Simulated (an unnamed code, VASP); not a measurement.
# BaO: VASP beside the unnamed code

File POSCAR:

```
BaO
1.0
    3.8186334614      0.0000000000      0.0000000000
   -1.9093167307      3.3070335853      0.0000000000
    0.0000000000      0.0000000000      6.6541991900
Ba O
2 2
Direct
    0.6666666667      0.3333333333      0.7500000000
    0.3333333333      0.6666666667      0.2500000000
    0.0000000000      0.0000000000      0.0000000000
    0.0000000000      0.0000000000      0.5000000000
```

The input INCAR.step1:

```
ALGO     = Normal         # electronic algorithm
EDIFF    = 1E-5           # SCF threshold, eV
ENCUT    = 520            # plane-wave cutoff, eV
GGA      = PE             # functional
ISIF     = 2              # what is computed and relaxed
ISMEAR   = -1             # smearing method
LASPH    = T              # aspherical terms in the spheres
LCHARG   = F              # write CHGCAR
LREAL    = F              # projectors in reciprocal space
LWAVE    = T              # write WAVECAR
NELM     = 100            # most SCF steps
PREC     = Accurate       # precision mode
SIGMA    = 0.05           # smearing width, eV
```

The input INCAR.step2:

```
AEXX     = 0.25           # exact-exchange fraction
ALGO     = Normal         # electronic algorithm
EDIFF    = 1E-6           # SCF threshold, eV
ENCUT    = 520            # plane-wave cutoff, eV
GGA      = PE             # functional
HFSCREEN = 0.6            # screening, 1/A
ISIF     = 2              # what is computed and relaxed
ISMEAR   = -1             # smearing method
ISTART   = 1            
LASPH    = T              # aspherical terms in the spheres
LCHARG   = F              # write CHGCAR
LHFCALC  = T              # exact exchange
LREAL    = F              # projectors in reciprocal space
LWAVE    = F              # write WAVECAR
NELM     = 100            # most SCF steps
PREC     = Accurate       # precision mode
PRECFOCK = Fast         
SIGMA    = 0.05           # smearing width, eV
```

KPOINTS

```
k-points
0
Gamma
  4 4 2
```

Contents of input.yaml:

```yaml
crystal:
  lattice:
    - [3.8186334614, 0.0, 0.0]
    - [-1.9093167307, 3.3070335853, 0.0]
    - [0.0, 0.0, 6.65419919]
  atoms:
    - { symbol: Ba, position: [0.6666666667, 0.3333333333, 0.75] }
    - { symbol: Ba, position: [0.3333333333, 0.6666666667, 0.25] }
    - { symbol: O, position: [0.0, 0.0, 0.0] }
    - { symbol: O, position: [0.0, 0.0, 0.5] }
hamiltonian:
  xc: { exchange: pbe, correlation: pbe, exx: { coeff: 0.25, omega: 0.6 } }
  pseudopotentials: { kind: paw }
kpoints:
  mp_grid: { grid: [4, 4, 2] }
scf:
  occupations: { method: fermi_dirac, width: 0.05 }
output:
  forces: true
  stress: true
  eigenvalues: true
```

The cell comes from a database or a generator and needn't be the stable form of this composition.

Alike in both runs: task single point; functional HSE(alpha, omega); k mesh 4 × 4 × 2; occupations fermi-dirac, width 0.05 eV; no spin polarisation.

```csv
,VASP,unnamed code
version,VASP 6.6.1,unnamed code
potentials or method,"VASP PAW PBE potentials, release 64 (Ba_sv, O)",unnamed-code PAW
plane-wave cutoff (eV),520,420
valence electrons in the cell,32,32
```

VASP gave:

```
gap on the k mesh at the Fermi level (eV)       : 2.94
least direct gap on the mesh (eV)               : 3.02
pressure (GPa)                                  : 0.0
largest component of the traceless stress (GPa) : 0.12
```

Task: What did the unnamed code give for the same quantities?

Result: gap on the k mesh at the Fermi level (eV): 3.06; least direct gap on the mesh (eV): 3.12; pressure (GPa): -1.6; largest component of the traceless stress (GPa): 0.09.

With one functional, cell and mesh, what is left measures potentials, basis and numerics.

Caveats: the k mesh is coarse (spacing up to 0.47 Å⁻¹), so the values aren't converged, least of all with exact exchange; spin-orbit coupling is left out, which moves the levels of the heavy elements; the PAW data sets were made with another functional, which shifts forces and pressure a little (VASP); the PAW data sets come from PBE, with cores solved anew for the run's functional, which leaves a small shift of forces and pressure (unnamed code); the thresholds are loose for stress (unnamed code). A k mesh can miss the band edges.

Cost of the runs:

- unnamed code: 7.6 s of wall time on 1 NVIDIA H100 GPU, with 2 threads of an AMD EPYC 7R13 (Zen 3).

Each time is that of a single run on a shared host, so it is rough. A run may also have computed things that aren't shown. The unnamed code was a development build.
